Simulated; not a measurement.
## Settings compared: CuBiSCl$_{2}$

input.yaml:

```yaml
crystal:
  lattice:
    - [4.028964, 0.0, 0.0]
    - [2.014482, -6.489586, 0.0]
    - [0.0, 0.0, -8.726884]
  atoms:
    - { symbol: Bi, position: [0.2997, 0.4006, 0.75] }
    - { symbol: Bi, position: [0.7003, 0.5994, 0.25] }
    - { symbol: Cl, position: [0.35239, 0.29522, 0.43825] }
    - { symbol: Cl, position: [0.64761, 0.70478, 0.93825] }
    - { symbol: Cl, position: [0.64761, 0.70478, 0.56175] }
    - { symbol: Cl, position: [0.35239, 0.29522, 0.06175] }
    - { symbol: Cu, position: [0.0, 0.0, 0.5] }
    - { symbol: Cu, position: [0.0, 0.0, 0.0] }
    - { symbol: S, position: [0.93727, 0.12546, 0.75] }
    - { symbol: S, position: [0.06273, 0.87454, 0.25] }
  symmetry: { tolerance: 0.0003 }
kpoints:
  mp_grid: { grid: [5, 5, 2], shift: [0, 0, 0] }
magnetization:
  spin_polarized: false
scf:
  occupations: { method: fermi_dirac }
hamiltonian:
  pseudopotentials: { kind: paw }
  xc: pbe
basis:
  ecutwfc: 420
output:
  forces: true
  stress: true
  eigenvalues: true
  write_density: true
  write_potential: true
  elf: true
  volumetric_format: npy
```

The command:

```bash
dft run input.yaml --threads 1 --pin off --max-ram 2560MiB --backend cpu --events-out ev --progress --plain --runs-dir out
```

Origin of the cell: a database entry, scaled a little.

The smearing width isn't typed, so it takes its default of 0.1 eV.

Output of this run (shortened):

```
SCF iter   1: F=—  HF=-44171.275125 eV  Δρ=2.23e-3  dr2=1.29e-2
SCF iter   2: F=—  HF=-44171.276129 eV  Δρ=1.86e-3  dr2=4.64e-3
SCF iter   3: F=—  HF=-44171.275742 eV  Δρ=1.13e-3  dr2=2.28e-3
SCF iter   4: F=—  HF=-44171.275700 eV  Δρ=4.81e-4  dr2=4.50e-4
SCF iter   5: F=—  HF=-44171.275799 eV  Δρ=9.60e-5  dr2=2.20e-5
SCF iter   6: F=—  HF=-44171.275844 eV  Δρ=2.23e-5  dr2=1.51e-6
SCF iter   7: F=—  HF=-44171.275845 eV  Δρ=1.36e-5  dr2=3.72e-7
SCF iter   8: F=-44171.275845 eV  HF=-44171.275845 eV  Δρ=1.38e-6  dr2=8.63e-9
SCF 1 converged in 8 iterations: F = -44171.275845 eV  dr2 = 8.63e-9
SCF converged after 8 iterations
Free energy (F): -44171.275845 eV
Harris-Foulkes:  -44171.275845 eV  (|F-HF|=1.31e-9)
Internal energy: -44171.262567 eV  (E = F + TS)
E sigma→0 (E₀):  -44171.269206 eV
Entropy (-TS):   -0.013278 eV (-1.328 meV/atom)
Fermi energy:    7.934544 eV
--- Per-component energies (eV) ---
  E_band       = -1296.988019
  E_kinetic    = 2055.412961
  E_local      = -16202.547608  (includes V_loc(G=0)·N_el)
  E_nonlocal   = 2106.457628
  E_hartree    = 6720.233643
  E_xc         = -1098.864268
  E_vxc        = -1174.575563  (∫ρ·V_xc dr)
  E_paw        = -28515.396771  (= ΣΔE_a)
  E_vpaw       = -1522.201458  (= ΣTr[D̂ρ^β])
  E_aug_tail   = 0.000053  (compensation charges beyond the density's cutoff)
  E_ewald      = -9236.558204
  E_smearing   = -0.013278  (= −TS)
  Σ components = -44171.275845   (vs F -44171.275845, Δ=0.00e0)
--- Forces (eV/Å), atoms counted from 1 ---
  atom   1  Bi     0.000000    -0.143982     0.000000
  atom   2  Bi     0.000000     0.143982     0.000000
  atom   3  Cl     0.000000    -0.005821    -0.104369
[… 2 lines left out …]
  atom   6  Cl     0.000000    -0.005821     0.104369
  atom   7  Cu     0.000000     0.000000     0.000000
  atom   8  Cu    -0.000000     0.000000     0.000000
  atom   9  S      0.000000     0.178443     0.000000
  atom  10  S      0.000000    -0.178443     0.000000
  max |Σ_I F_I| component: 2.78e-17 eV/Å
--- Stress (GPa, compression-positive) ---
        0.329457       0.000000       0.000000
        0.000000       0.097749       0.000000
        0.000000       0.000000      -2.824070
  P = ⅓ Tr σ = -0.7990 GPa (-7.990 kbar)
```

The same input was run again with these changes:

1. `magnetization` { spin_polarized: false } → { spin_polarized: true } (starts: random); typed moments: Bi1 -4, Bi2 -4, Cl3 0.5, Cl4 -4, Cl5 0.5, Cl6 1, Cu7 4, Cu8 -4, S9 -0.5, S10 2
2. `accuracy` default → medium; `total_charge` default → 1; `hamiltonian.pseudopotentials` { kind: paw } → { kind: paw, source: jth }
3. `basis.ecutrho_ratio` default → 8
4. `scf.occupations` { method: fermi_dirac } → { method: fixed }; `scf.max_iter` default → 60

| run | end | SCF iterations | P (GPa) | max force component (eV/Å) | moment (μB) | ΔE(σ→0) (meV/atom) |
| --- | --- | --- | --- | --- | --- | --- |
| base | converged | 8 | -0.80 | 0.178 | – | 0 |
| 1 | converged | 17 | -0.80 | 0.178 | 0.00 | 0.00 |
| 2 | converged | 12 | – | 0.297 | – | – |
| 3 | converged | 8 | -0.80 | 0.178 | – | 0.00 |
| 4 | converged | 8 | -0.82 | 0.186 | – | -0.35 |

Energies are compared only where functional, datasets, charge and starting cell are the same.

Caveats of the base run: no moments, though an odd count or open d shells may carry them; no spin-orbit coupling, though heavy elements are present; the k mesh is coarse if the cell is a metal.

Run 1: a starting moment was lost.
Run 2: charged cell with a uniform background, whose pressure depends on convention; the cutoff lies below the datasets' advice.

The base run took 21 s on 1 thread of Arm Neoverse V2, with other jobs on the host, peak memory 0.56 GiB, from the program's own first density.
